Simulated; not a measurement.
# From PBE to r2SCANh in 5 crystals (computed)

Plane waves and PAW to 500 eV, scalar-relativistic (no spin–orbit coupling). Both gaps are read on the same mesh at the same geometry.

| compound | space group | volume (Å³/atom) | k-mesh |
| --- | --- | --- | --- |
| CsO | Immm | 26.11 | 4×4×4 |
| GaN | P6_3mc | 11.31 | 4×4×4 |
| RbLuS2 | R-3m | 26.25 | 4×4×4 |
| SrZrO3 | Pm-3m | 13.72 | 4×4×4 |
| TlBiTe2 | R-3m | 34.19 | 4×4×4 |

PBE gaps: CsO 1.93 eV, GaN 1.96 eV, RbLuS2 2.29 eV, SrZrO3 3.44 eV, TlBiTe2 0.32 eV.

(1) What does r2SCANh give?

Results:

(1) 
| compound | PBE gap (eV) | r2SCANh gap (eV) | opening (eV) |
| --- | --- | --- | --- |
| CsO | 1.93 | 3.09 | +1.16 |
| GaN | 1.96 | 3.12 | +1.16 |
| RbLuS2 | 2.29 | 3.30 | +1.01 |
| SrZrO3 | 3.44 | 4.83 | +1.39 |
| TlBiTe2 | 0.32 | 0.81 | +0.49 |

The gap opens by 0.5 to 1.4 eV: a shift that differs too much between compounds to be replaced by one constant. The gaps are read on the meshes given, which may miss a band edge. Crystals without a gap in PBE, and runs in doubt, are left out.

Caveats: the cell was built on a prototype listed for this compound, which may not be its ambient form (RbLuS2, SrZrO3).

Wall times with 4 to 5 atoms in the input: PBE single point (5 runs), 0.68 to 1.8 s each; r2SCANh single point (5 runs), 14 to 62 s each. They ran on 4 threads of various Arm Neoverse processors. This isn't a like-for-like benchmark. The hosts were shared with other jobs. The program was a development build.
